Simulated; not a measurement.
Cd on an Al site in Al2O3

Level of theory: PBEsol, collinear spin where a state has unpaired electrons to hold, scalar-relativistic; plane waves to 420 eV (PAW set soft_2), k-mesh 2×2×2 shifted by half a step.

The relaxed host crystal (Kohn–Sham gap 6.03 eV over the whole zone):

```yaml
crystal:
  lattice:
    - [2.38693, 1.37810, 4.33829]
    - [-2.38693, 1.37810, 4.33829]
    - [0.00000, -2.75619, 4.33829]
  atoms:
    - { symbol: Al, position: [0.14792, 0.14792, 0.14792] }
    - { symbol: Al, position: [0.35208, 0.35208, 0.35208] }
    - { symbol: Al, position: [0.64792, 0.64792, 0.64792] }
    - { symbol: Al, position: [0.85208, 0.85208, 0.85208] }
    - { symbol: O, position: [0.94414, 0.55586, 0.25000] }
    - { symbol: O, position: [0.44414, 0.75000, 0.05586] }
    - { symbol: O, position: [0.55586, 0.25000, 0.94414] }
    - { symbol: O, position: [0.25000, 0.94414, 0.55586] }
    - { symbol: O, position: [0.75000, 0.05586, 0.44414] }
    - { symbol: O, position: [0.05586, 0.44414, 0.75000] }
```

Supercell of 40 atoms, rows of the matrix [[-1,1,1],[1,-1,1],[1,1,-1]] times the cell vectors; Cd on an Al site at (0.148, 0.148, 0.148) in fractions of the cell above. Atoms are relaxed at the host's cell; charged cells sit in a uniform background.

Distances from the Cd atom (Å), by shell of the perfect crystal:

```csv
shell,perfect crystal,charge 0,charge -1
3 O,1.86,2.04,2.04
3 O,1.97,2.23,2.31
1 Al,2.66,2.81,2.87
3 Al,2.80,2.88,2.87
```

| charge | moment of the cell (μB) | moment on Cd (μB) | gap of the cell on the mesh (eV) | carriers |
| --- | --- | --- | --- | --- |
| 0 | 1.00 | 0.13 | 0.01 | level in the gap, partly filled |
| -1 | 0.00 | 0.00 | 6.03 | none in the bands |

On this mesh the host's own supercell has a gap of 7.12 eV.

At charge 0 a level in the gap is left partly filled; a distortion or another spin state could split it and lower the energy.

Formation energy of the neutral defect: 8.15 eV, taking atoms from and to the elements' standard states (no corrections for gases), so it belongs to those chemical potentials alone.

Relaxed cell at charge -1:

```
Al2O3 Cd_Al charge -1
1.0
    -4.7739   -2.7562    4.3383
     4.7739   -2.7562    4.3383
     0.0000    5.5124    4.3383
Cd Al O
1 15 24
Direct
  0.1259 0.1259 0.1259
  0.6467 0.6449 0.1497
  0.6449 0.1497 0.6467
  0.1497 0.6467 0.6449
  0.3463 0.3463 0.3463
  0.8482 0.8478 0.3565
  0.8478 0.3565 0.8482
  0.3565 0.8482 0.8478
  0.6485 0.6485 0.6485
  0.1525 0.1476 0.6441
  0.1476 0.6441 0.1525
  0.6441 0.1525 0.1476
  0.8529 0.8529 0.8529
  0.3520 0.3531 0.8505
  0.3531 0.8505 0.3520
  0.8505 0.3520 0.3531
  0.4048 0.5989 0.7499
  0.9063 0.0983 0.7544
  0.8982 0.5942 0.2503
  0.4171 0.0925 0.2636
  0.4070 0.2571 0.5898
  0.9027 0.7464 0.6014
  0.8682 0.2755 0.0950
  0.4061 0.7578 0.0970
  0.5989 0.7499 0.4048
  0.0925 0.2636 0.4171
  0.0983 0.7544 0.9063
  0.5942 0.2503 0.8982
  0.7499 0.4048 0.5989
  0.2503 0.8982 0.5942
  0.2636 0.4171 0.0925
  0.7544 0.9063 0.0983
  0.2571 0.5898 0.4070
  0.7578 0.0970 0.4061
  0.7464 0.6014 0.9027
  0.2755 0.0950 0.8682
  0.5898 0.4070 0.2571
  0.0950 0.8682 0.2755
  0.0970 0.4061 0.7578
  0.6014 0.9027 0.7464
```

Caveats: semilocal functionals make gaps too small, which shifts levels too; small supercell, so energies and levels can be off by tenths of an eV; the atoms kept the symmetry of the start, so a distorted state could lie lower.

Run times: 6 of the runs behind this needed 1.6 to 37 s of wall time each (median 10 s), on 8 threads of Arm Neoverse V2. Of these: PBEsol single point (40 atoms), 1.6 s; PBEsol cell relaxation (10 atoms), 6.4 s; PBEsol relaxation (2 runs, 40 atoms), 14 to 29 s each; PBEsol phonon run, 37 s. Launch command: `dft run input.yaml --threads 8 --pin off --max-ram 16384MiB --backend cpu --events-out ev --progress --plain --runs-dir out`. This isn't a like-for-like benchmark. The machines were shared, and the program was a development build.
